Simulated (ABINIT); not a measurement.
# Sn (Fd-3m) in ABINIT: further runs

Aim: see how the results for Sn move with the level of theory and the settings. Levels: LDA, LDA-PZ, LDA-VWN, rPW86PBE. Tasks: band structure, equation of state.

Program: ABINIT 10.8.3 (patched build). These are calculated values, not measurements. Logs are shortened: lines on timing, memory, paths and dates and some standing lists are left out, and cuts for length are marked. The log counts tension as positive stress, the text compression.

## 1. Starting point

The structure is cubic, space group Fd-3m (No. 227). The conventional cell has a = 6.467 Å, b = 6.467 Å, c = 6.467 Å, α = 90.00°, β = 90.00°, γ = 90.00°. Sn (site symmetry -43m) has 4 Sn at 2.80 Å as nearest neighbours.

This isn't the form of Sn at room conditions, which is tetragonal (white tin).

## 2. Band structure, LDA

The input, run.abi:

```
# Datasets: ground state, then fixed potential
ndtset 2

# Pseudopotentials
pp_dirpath "./"
pseudos "Sn.LDA_PW-JTH.xml"

# Structure
acell 3*1.0
rprim
     0.0000000000     6.1101323590     6.1101323590
     6.1101323590     0.0000000000     6.1101323590
     6.1101323590     6.1101323590     0.0000000000
ntypat 1
znucl 50
natom 2
typat 1 1
xred
     0.7500000000     0.7500000000     0.7500000000
     0.5000000000     0.5000000000     0.5000000000

# Plane-wave basis
ecut 15.0
pawecutdg 30.0

# Exchange and correlation
ixc 7

# Bands and occupations
occopt 3
tsmear 0.05 eV

# SCF cycle
nstep 100

# Output
iomode 3
prtwf 0
prteig 0
prtebands 0
prtden1 1
prtvha1 1
prtvclmb1 1
prtpot1 1

# Dataset 1
kptopt1 1
ngkpt1 7 7 7
nshiftk1 1
shiftk1 0.0 0.0 0.0
nband1 18
tolvrs1 1.0e-9

# Dataset 2: bands along G-X-W-K-G-L-U-W-L-K
iscf2 -2
getden2 1
nband2 22
nbdbuf2 2
tolwfr2 1.0e-12
kptopt2 -9
ndivsm2 8
prteig2 1
kptbounds2
     0.0000000000     0.0000000000     0.0000000000
     0.5000000000     0.0000000000     0.5000000000
     0.5000000000     0.2500000000     0.7500000000
     0.3750000000     0.3750000000     0.7500000000
     0.0000000000     0.0000000000     0.0000000000
     0.5000000000     0.5000000000     0.5000000000
     0.6250000000     0.2500000000     0.6250000000
     0.5000000000     0.2500000000     0.7500000000
     0.5000000000     0.5000000000     0.5000000000
     0.3750000000     0.3750000000     0.7500000000
```

Potentials or basis: JTH PAW LDA v2.0.

The run is started by

```sh
> abinit run.abi > log 2>&1
```

run.abo:

```text
.Version 10.8.3 of ABINIT
 DATASET    1 : space group Fd -3 m (#227); Bravais cF (face-center cubic)
================================================================================
 Values of the parameters that define the memory need for DATASET  1.
     intxc =       0    ionmov =       0      iscf =      17    lmnmax =      18
     lnmax =       6     mgfft =      32  mpssoang =       3    mqgrid =    3001
     natom =       2  nloc_mem =       2    nspden =       1   nspinor =       1
    nsppol =       1      nsym =      48    n1xccc =       1    ntypat =       1
    occopt =       3   xclevel =       1
       mpw =        1283          nfft =       32768          nkpt =          20
 PAW method is used; the additional fine FFT grid is defined by:
   mgfftf=        45    nfftf =     91125
================================================================================
================================================================================

 DATASET    2 : space group Fd -3 m (#227); Bravais cF (face-center cubic)
================================================================================
 Values of the parameters that define the memory need for DATASET  2.
     intxc =       0    ionmov =       0      iscf =      -2    lmnmax =      18
     lnmax =       6     mgfft =      32  mpssoang =       3    mqgrid =    3001
     natom =       2  nloc_mem =       2    nspden =       1   nspinor =       1
    nsppol =       1      nsym =      48    n1xccc =       1    ntypat =       1
    occopt =       3   xclevel =       1
       mpw =        1303          nfft =       32768          nkpt =         139
 PAW method is used; the additional fine FFT grid is defined by:
   mgfftf=        45    nfftf =     91125
================================================================================
================================================================================

--------------------------------------------------------------------------------
------------- Echo of variables that govern the present computation ------------
--------------------------------------------------------------------------------
 -outvars: echo values of preprocessed input variables --------
            acell      1.0000000000E+00  1.0000000000E+00  1.0000000000E+00 Bohr
              amu      1.18710000E+02
             ecut      1.50000000E+01 Hartree
           getden1          0
           getden2          1
             iscf1         17
             iscf2         -2
                       outvar_i_n : Printing only first  50 k-points.
              ixc           7
           jdtset        1    2
                       outvar_i_n : Printing only first  50 k-points.
           kptopt1          1
           kptopt2         -9
         kptrlatt        7    0    0      0    7    0      0    0    7
          kptrlen1     6.04872243E+01
          kptrlen2     3.00000000E+01
            natom           2
            nband1         18
            nband2         22
           nbdbuf1          0
           nbdbuf2          2
           ndtset           2
           ndivsm1          0
           ndivsm2          8
            ngfft          32      32      32
          ngfftdg          45      45      45
             nkpt1         20
             nkpt2        139
            nstep         100
             nsym          48
           ntypat           1
           occopt           3
        pawecutdg      3.00000000E+01 Hartree
        prtebands           0
           prteig1          0
           prteig2          1
           prtpot1          1
           prtpot2          0
         prtvclmb1          1
         prtvclmb2          0
           prtvha1          1
           prtvha2          0
            prtwf           0
            rprim      0.0000000000E+00  6.1101323590E+00  6.1101323590E+00
                       6.1101323590E+00  0.0000000000E+00  6.1101323590E+00
                       6.1101323590E+00  6.1101323590E+00  0.0000000000E+00
           shiftk1     0.00000000E+00  0.00000000E+00  0.00000000E+00
           shiftk2     5.00000000E-01  5.00000000E-01  5.00000000E-01
          spgroup         227
           tolvrs1     1.00000000E-09
           tolvrs2     0.00000000E+00
           tolwfr1     0.00000000E+00
           tolwfr2     1.00000000E-12
           tsmear      1.83746611E-03 Hartree
            typat      1  1
           useylm           1
                       outvars : Printing only first  50 k-points.
[... 221 lines left out ...]
  J.P.Perdew and Y.Wang, PRB 45, 13244 (1992)

 Real(R)+Recip(G) space primitive vectors, cartesian coordinates (Bohr,Bohr^-1):
 R(1)=  0.0000000  6.1101324  6.1101324  G(1)= -0.0818313  0.0818313  0.0818313
 R(2)=  6.1101324  0.0000000  6.1101324  G(2)=  0.0818313 -0.0818313  0.0818313
 R(3)=  6.1101324  6.1101324  0.0000000  G(3)=  0.0818313  0.0818313 -0.0818313
 Unit cell volume ucvol=  4.5622791E+02 bohr^3
 Angles (23,13,12)=  6.00000000E+01  6.00000000E+01  6.00000000E+01 degrees

 Coarse grid specifications (used for wave-functions):

 getcut: wavevector=  0.0000  0.0000  0.0000  ngfft=  32  32  32
         ecut(hartree)=     15.000   => boxcut(ratio)=   2.12409

 Fine grid specifications (used for densities):

 getcut: wavevector=  0.0000  0.0000  0.0000  ngfft=  45  45  45
         ecut(hartree)=     30.000   => boxcut(ratio)=   2.06520
--------------------------------------------------------------------------------

================================================================================
 Non-SCF case, kpt    1 (  0.00000  0.00000  0.00000), residuals and eigenvalues=
  2.16E-13  2.92E-13  5.78E-13  9.56E-13  4.79E-13  4.27E-13  6.10E-13  3.32E-13
  3.73E-13  1.16E-13  3.73E-13  1.74E-13  4.98E-13  3.94E-13  7.19E-13  9.17E-13
  9.63E-13  4.72E-13  7.14E-13  9.68E-13  1.16E-11  3.18E-13
 -6.3555E-01 -6.3555E-01 -6.3555E-01 -6.3331E-01 -6.3331E-01 -6.2142E-01
 -6.2142E-01 -6.2142E-01 -6.2110E-01 -6.2110E-01 -2.3722E-01  1.2815E-01
  1.6137E-01  1.6137E-01  1.6137E-01  2.3721E-01  2.3721E-01  2.3721E-01
  3.3614E-01  4.5518E-01  4.5518E-01  4.6306E-01
 Non-SCF case, kpt    2 (  0.02174  0.00000  0.02174), residuals and eigenvalues=
  9.76E-13  5.91E-13  4.99E-13  7.74E-13  4.67E-13  5.16E-13  4.69E-13  2.74E-13
  7.32E-13  4.71E-13  6.93E-13  7.87E-13  8.87E-13  5.13E-13  1.81E-13  3.61E-13
[... 1087 lines left out ...]
  5.05E-13  6.18E-13  5.89E-13  8.79E-13  7.69E-13  5.25E-13  6.30E-13  7.56E-13
  4.74E-13  7.87E-13  7.23E-13  2.24E-13  8.65E-08  8.82E-07
 -6.3837E-01 -6.3752E-01 -6.3235E-01 -6.2874E-01 -6.2795E-01 -6.2737E-01
 -6.2657E-01 -6.2397E-01 -6.1846E-01 -6.1763E-01 -1.4069E-01 -1.0106E-01
  3.0797E-02  8.1576E-02  1.9761E-01  2.9053E-01  3.5989E-01  3.7218E-01
  4.0246E-01  4.5108E-01  5.5171E-01  5.7021E-01
 Non-SCF case, kpt  139 (  0.37500  0.37500  0.75000), residuals and eigenvalues=
  6.00E-13  8.37E-13  5.92E-13  9.43E-13  7.72E-13  1.81E-13  2.74E-13  4.63E-13
  1.52E-13  7.36E-13  5.92E-13  1.41E-13  1.51E-13  1.12E-13  9.55E-13  9.71E-13
  7.03E-13  9.65E-13  4.65E-13  1.30E-13  2.35E-07  1.72E-06
 -6.3835E-01 -6.3753E-01 -6.3232E-01 -6.2913E-01 -6.2778E-01 -6.2701E-01
 -6.2672E-01 -6.2400E-01 -6.1845E-01 -6.1765E-01 -1.3745E-01 -1.0453E-01
  3.1856E-02  7.9529E-02  1.9608E-01  2.8031E-01  3.6797E-01  3.7910E-01
  4.0635E-01  4.5556E-01  5.5597E-01  5.7450E-01

--- !ResultsGS
iteration_state: {dtset: 2, }
comment   : Summary of ground state results
lattice_vectors:
- [  0.0000000,   6.1101324,   6.1101324, ]
- [  6.1101324,   0.0000000,   6.1101324, ]
- [  6.1101324,   6.1101324,   0.0000000, ]
lattice_lengths: [   8.64103,    8.64103,    8.64103, ]
lattice_angles: [ 60.000,  60.000,  60.000, ] # degrees, (23, 13, 12)
lattice_volume:   4.5622791E+02
convergence: {deltae:  0.000E+00, res2:  0.000E+00, residm:  9.989E-13, diffor:  0.000E+00, }
etotal    :  -1.39732960E+02
entropy   :   0.00000000E+00
fermie    :   1.53769762E-01
cartesian_stress_tensor: null
pressure_GPa: null
xred      :
- [  7.5000E-01,   7.5000E-01,   7.5000E-01, Sn]
- [  5.0000E-01,   5.0000E-01,   5.0000E-01, Sn]
cartesian_forces: null
force_length_stats: {min: null, max: null, mean: null, }
...

 Integrated electronic density in atomic spheres:
 ------------------------------------------------
 Atom  Sphere_radius  Integrated_density
    1        2.51086         12.01692879
    2        2.51086         12.05906471

================================================================================

 ----iterations are completed or convergence reached----

 Mean square residual over all n,k,spin=   51.254E-14; max=  99.892E-14
 reduced coordinates (array xred) for    2 atoms
       0.750000000000      0.750000000000      0.750000000000
       0.500000000000      0.500000000000      0.500000000000

 cartesian coordinates (angstrom) at end:
    1      4.85001419668538     4.85001419668538     4.85001419668538
    2      3.23334279779025     3.23334279779025     3.23334279779025
 length scales=  1.000000000000  1.000000000000  1.000000000000 bohr
              =  0.529177210544  0.529177210544  0.529177210544 angstroms
 Eigenvalues (hartree) for nkpt= 139  k points:
 kpt#   1, nband= 22, wtk=  1.00000, kpt=  0.0000  0.0000  0.0000 (reduced coord)
  -0.63555   -0.63555   -0.63555   -0.63331   -0.63331   -0.62142   -0.62142   -0.62142
  -0.62110   -0.62110   -0.23722    0.12815    0.16137    0.16137    0.16137    0.23721
   0.23721    0.23721    0.33614    0.45518    0.45518    0.46306
 kpt#   2, nband= 22, wtk=  1.00000, kpt=  0.0217  0.0000  0.0217 (reduced coord)
  -0.63557   -0.63556   -0.63556   -0.63330   -0.63327   -0.62161   -0.62140   -0.62140
  -0.62111   -0.62094   -0.23699    0.12396    0.16015    0.16015    0.16547    0.23636
   0.23871    0.23871    0.33751    0.44449    0.45537    0.46351
 kpt#   3, nband= 22, wtk=  1.00000, kpt=  0.0435  0.0000  0.0435 (reduced coord)
  -0.63562   -0.63560   -0.63560   -0.63325   -0.63314   -0.62194   -0.62136   -0.62136
  -0.62115   -0.62071   -0.23631    0.11468    0.15675    0.15675    0.17443    0.23395
   0.24293    0.24293    0.34150    0.43051    0.45595    0.46487
 kpt#   4, nband= 22, wtk=  1.00000, kpt=  0.0652  0.0000  0.0652 (reduced coord)
  -0.63569   -0.63565   -0.63565   -0.63318   -0.63293   -0.62231   -0.62128   -0.62128
  -0.62122   -0.62051   -0.23517    0.10363    0.15177    0.15177    0.18489    0.23034
   0.24929    0.24929    0.34775    0.41668    0.45693    0.46714
 kpt#   5, nband= 22, wtk=  1.00000, kpt=  0.0870  0.0000  0.0870 (reduced coord)
[... 525 lines left out ...]
  -0.61853   -0.61769   -0.14949   -0.09228    0.03257    0.08676    0.20140    0.30840
   0.33900    0.35403    0.40538    0.44863    0.52091    0.56864
 kpt# 137, nband= 22, wtk=  1.00000, kpt=  0.3929  0.3929  0.7143 (reduced coord)
  -0.63837   -0.63750   -0.63242   -0.62834   -0.62824   -0.62771   -0.62631   -0.62392
  -0.61849   -0.61764   -0.14496   -0.09668    0.03098    0.08400    0.19942    0.30050
   0.34892    0.36364    0.40282    0.44893    0.53779    0.56967
 kpt# 138, nband= 22, wtk=  1.00000, kpt=  0.3839  0.3839  0.7321 (reduced coord)
  -0.63837   -0.63752   -0.63235   -0.62874   -0.62795   -0.62737   -0.62657   -0.62397
  -0.61846   -0.61763   -0.14069   -0.10106    0.03080    0.08158    0.19761    0.29053
   0.35989    0.37218    0.40246    0.45108    0.55171    0.57021
 kpt# 139, nband= 22, wtk=  1.00000, kpt=  0.3750  0.3750  0.7500 (reduced coord)
  -0.63835   -0.63753   -0.63232   -0.62913   -0.62778   -0.62701   -0.62672   -0.62400
  -0.61845   -0.61765   -0.13745   -0.10453    0.03186    0.07953    0.19608    0.28031
   0.36797    0.37910    0.40635    0.45556    0.55597    0.57450

== END DATASET(S) ==============================================================
================================================================================

 -outvars: echo values of variables after computation  --------
            acell      1.0000000000E+00  1.0000000000E+00  1.0000000000E+00 Bohr
           etotal1    -1.3973295972E+02
            fcart1     9.3645616216E-29 -1.1567987886E-28  7.1611353577E-29
                      -9.3645616216E-29  1.1567987886E-28 -7.1611353577E-29
            rprim      0.0000000000E+00  6.1101323590E+00  6.1101323590E+00
                       6.1101323590E+00  0.0000000000E+00  6.1101323590E+00
                       6.1101323590E+00  6.1101323590E+00  0.0000000000E+00
           strten1    -1.8754421132E-06 -1.8754421132E-06 -1.8754421132E-06
                       0.0000000000E+00  0.0000000000E+00  0.0000000000E+00
           xangst      4.8500141967E+00  4.8500141967E+00  4.8500141967E+00
                       3.2333427978E+00  3.2333427978E+00  3.2333427978E+00
             xred      7.5000000000E-01  7.5000000000E-01  7.5000000000E-01
                       5.0000000000E-01  5.0000000000E-01  5.0000000000E-01
 Calculation completed.
```

It took 84 s on 1 thread of Arm Neoverse V1, shared host; peak memory 0.14 GiB.

What came out:

* Free energy: -3802.3275 eV
* Band gap on the k mesh: none (metal or under the smearing width)
* Valence electrons inside the program's atomic spheres: Sn 12.02, 12.06 (radii [1.3287] Å)

Levels at the corners of the path, in eV from the Fermi level:
```csv
point,band 11,band 12,band 13,band 14,band 15,band 16,band 17,band 18
Γ,-10.64,-0.70,0.21,0.21,0.21,2.27,2.27,2.27
X,-7.52,-7.52,-2.38,-2.38,0.87,0.87,7.83,7.83
W,-7.46,-7.46,-2.98,-2.98,3.50,3.50,4.13,4.13
K,-7.92,-7.03,-3.32,-2.02,1.15,3.44,5.83,6.13
Γ,-10.64,-0.70,0.21,0.21,0.21,2.27,2.27,2.27
L,-9.00,-6.29,-1.02,-1.02,0.00,3.35,3.35,5.64
U,-7.92,-7.03,-3.32,-2.02,1.15,3.44,5.83,6.13
W,-7.46,-7.46,-2.98,-2.98,3.50,3.50,4.13,4.13
L,-9.00,-6.29,-1.02,-1.02,0.00,3.35,3.35,5.64
K,-7.92,-7.03,-3.32,-2.02,1.15,3.44,5.83,6.13
```

Caveat: the cutoff is too short for stress, so the log's stress isn't used; spin-orbit coupling is left out, which moves the levels of the heavy elements.

## 3. Equation of state, LDA-PZ

The input, run.abi:

```
# Datasets: one volume each
ndtset 7
getwfk -1
scalecart1 3*0.9795861087
scalecart2 3*0.9864848297
scalecart3 3*0.9932883884
scalecart4 3*1.0000000000
scalecart5 3*1.0066227096
scalecart6 3*1.0131594038
scalecart7 3*1.0196128224

# Pseudopotentials
pp_dirpath "./"
pseudos "Sn.LDA_PW-JTH.xml"

# Structure
acell 8.64103205 8.64103205 8.64103205
rprim
     0.0000000000     0.7071067812     0.7071067812
     0.7071067812     0.0000000000     0.7071067812
     0.7071067812     0.7071067812     0.0000000000
ntypat 1
znucl 50
natom 2
typat 1 1
xred
     0.7500000000     0.7500000000     0.7500000000
     0.5000000000     0.5000000000     0.5000000000

# Plane-wave basis
ecut 15.0
pawecutdg 30.0

# k points
kptopt 1
ngkpt 7 7 7
nshiftk 1
shiftk 0.0 0.0 0.0

# Exchange and correlation
ixc 2

# Bands and occupations
nband 18
occopt 3
tsmear 0.05 eV

# SCF cycle
nstep 100
tolvrs 1.0e-9

# Output
iomode 3
prtwf 1
prtden 0
prteig 0
prtebands 0
enunit 1
```

Potentials or basis: JTH PAW LDA v2.0.

The run is started by

```sh
> abinit run.abi > log 2>&1
```

Wall time 85 s (1 thread of Arm Neoverse V1, shared host); peak memory 0.12 GiB.

The run converged. Its results:

| Item | Value |
| --- | --- |
| Equilibrium volume | 34.00 Å³/atom |
| Bulk modulus | 44 GPa |
| Pressure derivative of the bulk modulus | 4.6 (rough: it moves with the points fitted) |

Energy against volume, from the lowest point:
```
volume (Å³/atom)  energy (meV/atom)
          31.775              22.42
          32.451              10.35
          33.127               3.04
          33.803               0.00
          34.479               0.77
          35.155               4.81
          35.831              12.07
```

Caveat: the cutoff is too short for stress, so the log's stress isn't used; pressures at fixed basis lie under the slope of the energies.

## 4. Equation of state, LDA-VWN

The input, run.abi:

```
ndtset 7
getwfk -1
scalecart1 3*0.9795861087
scalecart2 3*0.9864848297
scalecart3 3*0.9932883884
scalecart4 3*1.0000000000
scalecart5 3*1.0066227096
scalecart6 3*1.0131594038
scalecart7 3*1.0196128224

pp_dirpath "./"
pseudos "Sn.LDA_PW-JTH_sp.xml"

acell 3*1.0
rprim
     0.0000000000     6.1101323590     6.1101323590
     6.1101323590     0.0000000000     6.1101323590
     6.1101323590     6.1101323590     0.0000000000
ntypat 1
znucl 50
natom 2
typat 1 1
xred
     0.7500000000     0.7500000000     0.7500000000
     0.5000000000     0.5000000000     0.5000000000

ecut 15.0
pawecutdg 30.0

kptopt 1
ngkpt 7 7 7
nshiftk 1
shiftk 0.0 0.0 0.0

ixc -1007

nband 8
occopt 3
tsmear 0.05 eV

nstep 100
tolvrs 1.0e-9

iomode 3
prtwf 1
prtden 0
prteig 0
prtebands 0
enunit 2
```

Potentials or basis: JTH PAW LDA v2.0 sp.

The run is started by

```sh
> abinit run.abi > log 2>&1
```

Wall time 34 s (1 thread of Arm Neoverse V1, shared host); peak memory 0.13 GiB.

Results (log left out):

| Property | Result |
| --- | --- |
| Equilibrium volume | 34.00 Å³/atom |
| Bulk modulus | 45 GPa |
| Pressure derivative of the bulk modulus | 5.2 |

Energy against volume, from the lowest point:
| volume (Å³/atom) | energy (meV/atom) |
| --- | --- |
| 31.775 | 23.25 |
| 32.451 | 10.71 |
| 33.127 | 3.14 |
| 33.803 | 0.00 |
| 34.479 | 0.76 |
| 35.155 | 4.98 |
| 35.831 | 12.24 |

Caveat: pressures at fixed basis lie under the slope of the energies; this set keeps more shells in the core, which shifts pressures and gaps; the atomic spheres overlap.

## 5. Equation of state, rPW86PBE

Edit run.abi of step 4 so:

```diff
@@ -11,3 +11,3 @@
 pp_dirpath "./"
-pseudos "Sn.LDA_PW-JTH_sp.xml"
+pseudos "Sn.GGA_PBE-JTH_sp.xml"
 
@@ -26,3 +26,3 @@
 
-ecut 15.0
+ecut 408.170794 eV
 pawecutdg 30.0
@@ -34,3 +34,3 @@
 
-ixc -1007
+ixc -144130
 
@@ -48,2 +48,2 @@
 prtebands 0
-enunit 2
+enunit 1
```

Potentials or basis: JTH PAW PBE v2.0 sp.

The run is started by

```sh
> abinit run.abi > log 2>&1
```

Wall time 62 s (1 thread of Arm Neoverse V1, shared host); peak memory 0.14 GiB.

The run converged. Its results:

- Equilibrium volume: 39.01 Å³/atom (rough: see the caveat)
- Bulk modulus: 31 GPa (rough)

Energy against volume, from the lowest point:
| volume (Å³/atom) | energy (meV/atom) |
| --- | --- |
| 31.775 | 163.92 |
| 32.451 | 123.00 |
| 33.127 | 88.28 |
| 33.803 | 59.17 |
| 34.479 | 35.08 |
| 35.155 | 15.52 |
| 35.831 | 0.00 |

Caveat: the cutoff is too short for stress, so the log's stress isn't used; pressures at fixed basis lie under the slope of the energies; the minimum lies near or beyond the end of the volumes run; the PAW data sets were made with another functional, which shifts forces and pressure a little; this set keeps more shells in the core, which shifts pressures and gaps; the atomic spheres overlap.

## 6. Summary

```csv
task,level,potentials or basis,V0 of scaled cells (Å³/atom),B0 (GPa)
band structure,LDA,JTH PAW LDA v2.0,-,-
equation of state,LDA-PZ,JTH PAW LDA v2.0,34.00,44
equation of state,LDA-VWN,JTH PAW LDA v2.0 sp,34.00,45
equation of state,rPW86PBE,JTH PAW PBE v2.0 sp,-,-
```

Alike in all rows: no spin polarisation; cell as given; k mesh 7 × 7 × 7; cutoff (eV) 408; smearing fermi-dirac 0.05 eV.

Caveats: pressures at fixed basis lie under the slope of the energies (some runs); this set keeps more shells in the core, which shifts pressures and gaps (some runs); the atomic spheres overlap (some runs); spin-orbit coupling is left out, which moves the levels of the heavy elements (some runs); the minimum lies near or beyond the end of the volumes run (some runs); the PAW data sets were made with another functional, which shifts forces and pressure a little (some runs).

Absolute energies hang on the potentials; compare differences alone.
